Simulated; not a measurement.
**Al2Au: the effect of target pressure**

The system is Al2Au.

```
CELL_PARAMETERS angstrom
0.00000 3.00000 3.00000
3.00000 0.00000 3.00000
3.00000 3.00000 0.00000
ATOMIC_POSITIONS crystal
Au 0.00000 0.00000 0.00000
Al 0.75000 0.75000 0.75000
Al 0.25000 0.25000 0.25000
```

Alike in all runs:

```yaml
Program: an electronic-structure code
Task: relaxation of cell and atoms
Functional: r2SCAN
Potentials_or_basis: built-in PAW
Cutoff: "500 eV (not typed: the program's choice for these potentials)"
k_mesh: 8 × 8 × 8
Occupations: fermi-dirac, width 0.05 eV
Spin: no spin polarisation
```

Each run relaxes the cell or the atoms first.

```csv
target pressure,relaxed volume (Å³/atom)
0 GPa,18.07
2 GPa,17.78
5 GPa,17.39
10 GPa,16.83
20 GPa,15.93
30 GPa,?
```

What does the run with target pressure 30 GPa give?

Relaxed volume 15.24 Å³/atom.

Worked out: In Murnaghan's law V^(-B') rises as a straight line in P. The other rows fit best with B' = 4.2, V0 = 18.07 Å³/atom and B0 = 120 GPa, which gives 15.24 Å³/atom at 30 GPa, against the run's 15.24.

Caveats: the plane-wave basis is chosen anew once the cell has moved, so the energies of steps on either side of that aren't comparable; the PAW data sets come from PBE, with cores solved anew for the run's functional, which leaves a small shift of forces and pressure; the volume moved by over 15 % (some runs).

Time and hardware: 6 timed runs behind this (r2SCAN cell relaxation; inputs of 3 atoms) took 11 to 18 s of wall time each (median 13 s), on 2 threads of Arm Neoverse V1. Launch command: `dft run input.yaml --threads 2 --pin off --max-ram 5632MiB --backend cpu --events-out ev --progress --plain --runs-dir out`. The hosts were shared, and the program was a development build.
